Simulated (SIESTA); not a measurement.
ZrPbO3 under changes of volume

One of the cells (15.211 Å³/atom); the others are scaled copies at fixed shape and fractional positions:

```xyz
5
Lattice="4.2368 0.0000 0.0000 0.0000 4.2368 0.0000 0.0000 0.0000 4.2368" Properties=species:S:1:pos:R:3 pbc="T T T"
Pb    2.1184    2.1184    2.1184
Zr    0.0000    0.0000    0.0000
O     0.0000    2.1184    0.0000
O     0.0000    0.0000    2.1184
O     2.1184    0.0000    0.0000
```

The cell is a database's computed one.

| Quantity | Value |
| --- | --- |
| Program | SIESTA 5.4.2 |
| Functional | PBEsol |
| Potentials or basis | PseudoDojo 0.4 standard (PBEsol files) |
| Basis | DZP (energy shift 0.003 Ry; two zetas on semicore shells) |
| Grid cutoff | 800 Ry |
| Energy shift | 0.003 Ry |
| k mesh | 6 × 6 × 6 |
| Occupations | fermi-dirac, width 0.05 eV |
| Spin | no spin polarisation |

| volume (Å³/atom) | energy over the lowest point (meV/atom) | pressure (GPa) | gap on the mesh (eV) |
| --- | --- | --- | --- |
| 14.018 | 6.14 | 5.2 | 2.33 |
| 14.316 | 0.00 | 1.5 | 2.29 |
| 14.614 | ? | ? | ? |
| 15.211 | 18.76 | -7.7 | 2.11 |
| 15.509 | 35.42 | -10.1 | 2.05 |
| 15.807 | 56.32 | -12.3 | 2.00 |

Problem. What does the run at 14.614 Å³/atom give?

Solution. Energy over the lowest point 0.47 meV/atom; pressure -1.9 GPa; gap on the mesh 2.23 eV.

Worked out: A Birch-Murnaghan fit of order 3 (a polynomial in V^(-2/3)) to the other rows has its minimum at 14.44 Å³/atom with B0 = V·E''(V) = 165 GPa and B' = 4.2. It gives 0.48 meV/atom at 14.614 Å³/atom, against the run's 0.47, and -dE/dV = -1.9 GPa, against -1.9. A parabola through the other rows of the gap, of slope -2.73 eV per unit of ln V there, gives 2.23 eV, against the run's 2.23.

Energies are extrapolated to zero smearing.

Caveats: spin-orbit coupling is left out, which as a rule narrows the gap of such compounds by several tenths of an eV; the basis of atomic orbitals isn't converged, which shifts pressures, moduli and gaps.

A mesh can miss the band edges.

Timing: 6 timed runs behind this (PBEsol single point; inputs of 5 atoms) took 3.5 to 4.3 min of wall time each (median 4 min), on one thread of AMD EPYC 7R43 (Zen 3). Launch command of the longest: `siesta < ZrPbO3.fdf > ZrPbO3.out 2>&1`. The hosts were shared with other jobs, which can slow a run.
